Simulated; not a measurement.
Crystal: Ti2O.

```
CELL_PARAMETERS angstrom
2.91940 0.00000 0.00000
-1.45970 2.52827 0.00000
0.00000 0.00000 4.71300
ATOMIC_POSITIONS crystal
Ti 0.33333 0.66667 0.72126
Ti 0.66667 0.33333 0.27874
O 0.00000 0.00000 0.00000
```

Base run:

| Item | Value |
| --- | --- |
| Program | unnamed code |
| Functional | LDA |
| Potentials or basis | built-in PAW |
| Cutoff | 420 eV |
| Density cutoff | 1680 eV |
| k mesh | 10 × 10 × 6 |
| Occupations | fermi-dirac, width 0.05 eV |
| Spin | no spin polarisation |
| Hubbard terms | Ti d U = 3 eV |

Its results: band gap on the k mesh none (metal or under the smearing width); pressure 2.2 GPa; largest force 1.338 eV/Å.

**Question.** The run is repeated on the same cell with these changes: hubbard terms from Ti d U = 3 eV to Ti d U = 6 eV. What comes out?

**Answer.** Band gap on the k mesh none (metal or under the smearing width); pressure 7.2 GPa; largest force 1.354 eV/Å.

Caveats: U without spin polarisation on a metal has little footing; the PAW data sets come from PBE, with cores solved anew for the run's functional, which leaves a small shift of forces and pressure; forces of over 1 eV/Å show positions far from the minimum, so gaps and moduli don't describe the material at rest.

Not every run made on this cell is shown here.

Run times: of two timed runs behind this (LDA+U single point; inputs of 3 atoms), the shorter took 2.4 s of wall time and the longer 2.9 s, on 2 threads of Arm Neoverse V1 or Intel Xeon 6975P-C (Granite Rapids). The hosts were shared, so the times are rough. The program was a development build.
